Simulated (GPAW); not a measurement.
The system is AlAu.

```
CELL_PARAMETERS angstrom
3.22394 0.00000 0.00000
0.00000 3.22394 0.00000
0.00000 0.00000 3.22394
ATOMIC_POSITIONS crystal
Au 0.50000 0.50000 0.50000
Al 0.00000 0.00000 0.00000
```

The cell comes from a database or a generator and needn't be the stable form of this composition.

```yaml
Program: GPAW 26.7.0
Task: relaxation of cell and atoms
Functional: PBEsol
Dispersion: D3(BJ)
Potentials_or_basis: PAW data sets generated in the run's folder for this functional
Cutoff: 600 eV
Basis: pw
k_mesh: 8 × 8 × 8
Occupations: fermi-dirac, width 0.05 eV
Spin: no spin polarisation
```

At the start: pressure -9.0 GPa; volume 16.75 Å³/atom.

**Question.** How do energy, volume and symmetry change on relaxing?

**Answer.** Over 4 steps the energy falls by 37.1 meV/atom and the volume is 15.54 Å³/atom (-7.3 %); space group Pm-3m (No. 221, to 0.05 Å).

Step by step:
| step | energy change (eV) | largest force (eV/Å) | pressure (GPa) | volume (Å³) |
| --- | --- | --- | --- | --- |
| 1 | 0.0000 | 0.0000 | -9.02 | 33.51 |
| 2 | -0.0335 | 0.0000 | -6.99 | 32.84 |
| 3 | -0.0733 | 0.0000 | 1.17 | 30.80 |
| 4 | -0.0742 | 0.0000 | -0.12 | 31.07 |

Final structure:
```xyz
2
Lattice="3.1438 0.0000 0.0000 0.0000 3.1438 0.0000 0.0000 0.0000 3.1438" Properties=species:S:1:pos:R:3 pbc="T T T"
Au    1.5719    1.5719    1.5719
Al    0.0000    0.0000    0.0000
```

Caveat: with this Au data set, volumes or pressures lay over 1.5 % or 2 GPa off other programs in two to four cells of ten; the real-space grid changes only in steps as the cell moves; pairwise dispersion overbinds metals, which lowers pressure and volume.

The PBEsol+D3(BJ) cell relaxation behind this (2 atoms in its input) took 48 s on one thread of Arm Neoverse V1. The host was shared, so the time is rough.
